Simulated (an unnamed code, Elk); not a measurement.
## Density of states of Hf

```
CELL_PARAMETERS angstrom
3.19670 0.00000 0.00000
-1.59835 2.76842 0.00000
0.00000 0.00000 5.05780
ATOMIC_POSITIONS crystal
Hf 0.33333 0.66667 0.25000
Hf 0.66667 0.33333 0.75000
```

The cell is COD entry 9008501, as deposited and not checked against the literature; nothing was relaxed.

No spin–orbit coupling, which matters for the heavy atoms here.

Level of theory: Elk 11.2.3 with local patches, DFT, PBE, all-electron APW+lo, Dirac cores, scalar-relativistic bands.

Settings: a Γ-centred 12×12×7 k mesh, Fermi–Dirac smearing of 0.0544 eV, R·Kmax = 8 on the mean sphere radius, lmax = 10, no spin polarisation; the unnamed code's LAPW agrees with Elk's plain run of this crystal in finding no gap (where the two part, Elk's levels and gaps are left out).

States per eV and cell, averaged over 0.4 eV, from -12.1 to 6.6 eV, with energies (bin centres) from the Fermi level; empty bins are left out. The partial columns, the largest 5 alone, are parts inside the muffin-tin spheres by angular momentum, or the part between the spheres (interstitial), summed over atoms of an element.

| E (eV) | total | Hf f | Hf d | interstitial | Hf p | Hf s |
| --- | --- | --- | --- | --- | --- | --- |
| -12.0 | 48.42 | 48.33 | 0.01 | 0.08 | 0.00 | 0.00 |
| -11.6 | 24.21 | 24.17 | 0.00 | 0.04 | 0.00 | 0.00 |
| -7.4 | 0.02 | 0.00 | 0.00 | 0.01 | 0.00 | 0.01 |
| -7.0 | 0.09 | 0.00 | 0.00 | 0.05 | 0.00 | 0.04 |
| -6.6 | 0.15 | 0.00 | 0.00 | 0.08 | 0.00 | 0.07 |
| -6.2 | 0.20 | 0.00 | 0.00 | 0.10 | 0.01 | 0.08 |
| -5.8 | 0.26 | 0.00 | 0.00 | 0.14 | 0.02 | 0.11 |
| -5.4 | 0.32 | 0.00 | 0.01 | 0.16 | 0.02 | 0.12 |
| -5.0 | 0.36 | 0.00 | 0.02 | 0.19 | 0.03 | 0.13 |
| -4.7 | 0.47 | 0.00 | 0.04 | 0.23 | 0.04 | 0.16 |
| -4.3 | 0.61 | 0.00 | 0.07 | 0.30 | 0.05 | 0.18 |
| -3.9 | 0.94 | 0.00 | 0.19 | 0.44 | 0.07 | 0.24 |
| -3.5 | 1.34 | 0.00 | 0.37 | 0.60 | 0.08 | 0.29 |
| -3.1 | 1.39 | 0.00 | 0.43 | 0.61 | 0.09 | 0.25 |
| -2.7 | 1.58 | 0.01 | 0.60 | 0.67 | 0.09 | 0.21 |
| -2.3 | 1.74 | 0.01 | 0.78 | 0.72 | 0.10 | 0.14 |
| -2.0 | 1.60 | 0.01 | 0.80 | 0.64 | 0.10 | 0.06 |
| -1.6 | 1.74 | 0.01 | 0.90 | 0.67 | 0.14 | 0.03 |
| -1.2 | 2.72 | 0.02 | 1.38 | 1.02 | 0.25 | 0.04 |
| -0.8 | 2.87 | 0.03 | 1.46 | 1.06 | 0.28 | 0.03 |
| -0.4 | 1.55 | 0.02 | 0.82 | 0.55 | 0.14 | 0.01 |
| 0.0 | 1.61 | 0.02 | 0.87 | 0.55 | 0.15 | 0.01 |
| 0.4 | 3.02 | 0.04 | 1.75 | 0.95 | 0.24 | 0.03 |
| 0.7 | 3.53 | 0.05 | 2.06 | 1.08 | 0.29 | 0.05 |
| 1.1 | 2.95 | 0.04 | 1.79 | 0.85 | 0.23 | 0.03 |
| 1.5 | 2.92 | 0.04 | 1.97 | 0.74 | 0.15 | 0.02 |
| 1.9 | 2.21 | 0.03 | 1.55 | 0.53 | 0.09 | 0.01 |
| 2.3 | 1.16 | 0.02 | 0.84 | 0.25 | 0.04 | 0.00 |
| 2.7 | 1.09 | 0.02 | 0.83 | 0.21 | 0.02 | 0.00 |
| 3.1 | 1.31 | 0.03 | 1.01 | 0.24 | 0.03 | 0.01 |
| 3.4 | 1.25 | 0.03 | 0.97 | 0.22 | 0.03 | 0.01 |
| 3.8 | 1.29 | 0.03 | 1.01 | 0.21 | 0.03 | 0.01 |
| 4.2 | 1.49 | 0.03 | 1.18 | 0.23 | 0.03 | 0.01 |
| 4.6 | 1.63 | 0.04 | 1.29 | 0.24 | 0.04 | 0.02 |
| 5.0 | 2.23 | 0.05 | 1.78 | 0.31 | 0.06 | 0.03 |
| 5.4 | 2.74 | 0.06 | 2.22 | 0.36 | 0.07 | 0.04 |
| 5.8 | 2.92 | 0.05 | 2.42 | 0.34 | 0.06 | 0.05 |
| 6.1 | 2.58 | 0.04 | 2.16 | 0.27 | 0.06 | 0.06 |
| 6.5 | 1.93 | 0.03 | 1.50 | 0.24 | 0.07 | 0.09 |

**Question.** Which of the resolved shells contributes most within 0.3 eV of the Fermi level?

**Answer.** Hf d, with 56 % of all states there; Hf p follows with 9 %.

**Question.** Where is the centre of the filled Hf f states between -15 eV and the top of the filled states?

**Answer.** -11.86 eV from the Fermi level.

Wall-clock times with 2 atoms in the input: unnamed code, 24 s on one thread (processor not recorded). The unnamed code was a development build.
